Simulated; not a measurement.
Al2Cu:

```xyz
3
Lattice="4.1052 0.0000 0.0000 0.0000 4.1052 0.0000 0.0000 0.0000 2.8913" Properties=species:S:1:pos:R:3 pbc="T T T"
Cu    0.0000    0.0000    0.0000
Al    0.0000    2.0526    1.4457
Al    2.0526    0.0000    1.4457
```

The cell comes from a database or a generator and needn't be the stable form of this composition.

Base run:

- Program: an electronic-structure code
- Functional: r2SCAN
- Potentials or basis: all-electron LAPW, scalar-relativistic
- Cutoff: 232 eV
- Density cutoff: 928 eV
- Basis error allowed: 0.002 eV/atom
- k mesh: 7 × 7 × 9
- Occupations: fermi-dirac, width 0.05 eV
- Spin: no spin polarisation

Its results: pressure -2.1 GPa.

Problem. After a change of settings the same cell gave: pressure -5.1 GPa. Which change was it?
A. functional from r2SCAN to PBEsol
B. functional from r2SCAN to PBEsol; potentials or basis from all-electron LAPW, scalar-relativistic to all-electron LAPW, non-relativistic
C. functional from r2SCAN to PBEsol; potentials or basis from all-electron LAPW, scalar-relativistic to all-electron LAPW, inner shells corrected to Dirac's equation
D. functional from r2SCAN to LDA

Solution. D.

Not every run made on this cell is shown here.

Wall times with 3 atoms in the input: LDA band structure, 8 s; PBEsol band structure (4 runs), 6.1 to 10 s each; r2SCAN band structure, 9.7 s; PBEsol single point, 11 s. They ran on 2 threads of Arm Neoverse V1 or Arm Neoverse V2. The times give a sense of scale, and aren't a controlled comparison. The hosts were shared with other jobs. The program was a development build.
